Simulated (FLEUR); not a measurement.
The system is MgBr2.

```
Br Mg
1.0
     3.81000    0.00000    0.00000
    -1.90500    3.29956    0.00000
     0.00000    0.00000    6.26000
Br Mg
2 1
Direct
  0.66667 0.33333 0.75000
  0.33333 0.66667 0.25000
  0.00000 0.00000 0.00000
```

| Item | Value |
| --- | --- |
| Program | FLEUR MaX-R8.1 (later development tree) |
| Task | single point |
| Functional | PBEsol |
| Potentials or basis | all-electron |
| Basis | FLAPW |
| Kmax | 4.56 1/bohr |
| k mesh | 8 × 8 × 5 |
| Occupations | fermi-dirac, width 0.05 eV |
| Spin | no spin polarisation |
| Gmax | 14.1 1/bohr |
| Muffin-tin radii | Br 2.43, Mg 2.15 bohr |
| lmax | Br 10, Mg 9 |
| lnonsphr | Br 10, Mg 9 |
| Local orbitals a species | Br 5, Mg 5 |
| Max iterations | 60 |
| Mixing factor | 0.05 |
| Mixer | Anderson |
| Mixer history | 15 |

On this cell: largest force 0.402 eV/Å; band gap on the k mesh 4.12 eV, direct.

The same run follows on a disturbed copy (atoms moved at random, drawn with an rms of 0.05 Å):

```
Br Mg
1.0
     3.81000    0.00000    0.00000
    -1.90500    3.29956    0.00000
     0.00000    0.00000    6.26000
Br Mg
2 1
Cartesian
  1.8743 1.0754 4.7097
  -0.0300 2.1912 1.6100
  -0.0066 0.0231 -0.0236
```

Q: What changes?

A: The energy moves by +8.6 meV/atom; largest force 0.657 eV/Å; band gap on the k mesh 4.03 eV, direct.

Forces on the atoms (eV/Å):
```
Br   0.043  0.077  0.301
Br   0.021  0.026 -0.656
Mg  -0.064 -0.103  0.355
```

Caveats: an odd mesh through Γ misses points on the zone boundary, where band edges often lie; the cell's inner coordinates are idealised or old, which leaves forces on the atoms.

Of two timed runs behind this (PBEsol single point; inputs of 3 atoms), the shorter took 86 s of wall time and the longer 17 min, on 4 MPI ranks of Arm Neoverse V1. Launch command: `inpgen -f crystal.txt -profile fastHighL; mpirun -n 4 fleur_MPI -pe_per_kpt 1`. The hosts were shared with other jobs.
